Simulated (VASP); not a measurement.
Input of a VASP 6.6.1 run:

The input INCAR:

```
PREC = Accurate
ENCUT = 520
EDIFF = 1E-7
ISMEAR = 0
SIGMA = 0.1
LREAL = False
LASPH = True
NELM = 100
ALGO = Normal
ISIF = 2
LWAVE = False
LCHARG = True
GGA = PS
LELF = True
LVHAR = True
NBANDS = 18
```

The input KPOINTS:

```
regular mesh
0
Gamma
  14 14 14
```

Contents of POSCAR:

```
TiAu
1.0
    3.2178355171      0.0000000000      0.0000000000
    0.0000000000      3.2178355171      0.0000000000
    0.0000000000      0.0000000000      3.2178355171
Ti Au
1 1
Direct
    0.5000000000      0.5000000000      0.5000000000
    0.0000000000      0.0000000000      0.0000000000
```

Potentials or basis: VASP PAW PBE potentials, release 64 (Ti_sv, Au).

The run is started by

```bash
$ cat potpaw_PBE.64/Ti_sv/POTCAR potpaw_PBE.64/Au/POTCAR > POTCAR
$ mpirun -np 1 vasp_std > vasp.out
```

Problem. Predict the band gap on the k mesh.

Solution. None (metal or under the smearing width).

Problem. Predict the pressure.

Solution. -0.2 GPa.

Caveat: the PAW data sets were made with another functional, which shifts forces and pressure a little. The run has no spin-orbit coupling, so splittings on Au are missing.

Cost: the PBEsol single point behind this (2 atoms in its input) took 32 s of wall time on one MPI rank of Intel Xeon Platinum 8375C (Ice Lake). The host was shared with other jobs.
